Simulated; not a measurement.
Crystal: MnPd.

```xyz
2
Lattice="3.1101 0.0000 0.0000 0.0000 3.1101 0.0000 0.0000 0.0000 3.1101" Properties=species:S:1:pos:R:3 pbc="T T T"
Pd    1.5551    1.5551    1.5551
Mn    0.0000    0.0000    0.0000
```

The cell comes from a database or a generator and needn't be the stable form of this composition.

* Program: an electronic-structure code
* Task: relaxation of cell and atoms
* Functional: revPBE
* Potentials or basis: built-in PAW
* Cutoff: 420 eV (not typed: the program's choice for these potentials)
* k mesh: 9 × 9 × 9
* Occupations: fermi-dirac, width 0.05 eV
* Spin: collinear spin, ferromagnetic start
* Starting moments: [0.0, 4.0] μB

At the start: volume 15.04 Å³/atom.

**Question.** How do energy, volume and symmetry change on relaxing?

**Answer.** It ends after 5 steps and the volume is 15.60 Å³/atom (+3.7 %); space group Pm-3m (No. 221, to 0.05 Å); moment 4.46 μB per cell.

The path:
```csv
step,energy change (eV),largest force (eV/Å),volume (Å³)
1,0.0000,0.0000,30.08
2,-0.0139,0.0000,31.45
3,-0.0147,0.0000,31.22
4,-0.0147,0.0000,31.21
5,-0.0152,0.0000,31.21
```

Final structure:
```
Pd Mn
1.0
     3.14830    0.00000    0.00000
     0.00000    3.14830    0.00000
     0.00000    0.00000    3.14830
Pd Mn
1 1
Direct
  0.50000 0.50000 0.50000
  0.00000 0.00000 0.00000
```

Caveat: the plane-wave basis is chosen anew once the cell has moved, so the energies of steps on either side of that aren't comparable; the PAW data sets come from PBE, with cores solved anew for the run's functional, which leaves a small shift of forces and pressure.

The revPBE cell relaxation behind this (2 atoms in its input) took 9.9 s of wall time on 2 threads of Arm Neoverse V1, with a peak memory of 0.33 GiB. Launch command: `dft run input.yaml --threads 2 --pin off --max-ram 5632MiB --backend cpu --events-out ev --progress --plain --runs-dir out`. The host was shared, so the time is rough. The program was a development build.
